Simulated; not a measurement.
Structures of AlInAs2: which is lowest?

Plane-wave DFT with scalar-relativistic PAW potentials, cutoff 420 eV, Γ-centred meshes chosen by cell and gap, Gaussian smearing with energies taken to zero width. Every cell was relaxed (cell and atoms) in a run of its own, within the symmetry of its start. Functional: PBEsol.

Relaxed structures (starts from databases or built by putting these elements on another compound's sites):
A. R3m, 4 atoms in the computed cell, a = 4.156 Å, c = 20.376 Å; sites (symmetry × multiplicity) Al 3m × 3, In 3m × 3, As 3m × 3 + 3m × 3; start: built
B. P-4m2, 4 atoms in the computed cell, a = 4.154 Å, c = 5.873 Å; sites (symmetry × multiplicity) Al -4m2 × 1, In -4m2 × 1, As 2mm. × 2; start: built

Question: Rank them by energy. Could pressure change the order?

Answer:
| structure | group | E − E(lowest) (meV/atom) | V (Å³/atom) | gap on mesh (eV) |
| --- | --- | --- | --- | --- |
| B | P-4m2 | 0.0 | 25.33 | 0.64 |
| A | R3m | 10.7 | 25.40 | 0.51 |

B is lowest, 11 meV/atom under A. The two lowest differ in volume by under 3 %, too little for a first-order estimate of what pressure does to that pair (other pairs aren't weighed here); with rigid cells even 3 % in favour of the higher one would need about 2 GPa. Other structures may lie lower than all of these, and vibrations aren't counted.

Of two timed runs behind this (PBEsol cell relaxation; inputs of 4 atoms), the shorter took 45 s of wall time and the longer 4.1 min, on one thread of Intel Xeon 6975P-C (Granite Rapids) or Intel Xeon Platinum 8488C (Sapphire Rapids). The hosts were shared, so the times are rough. The program was a development build.
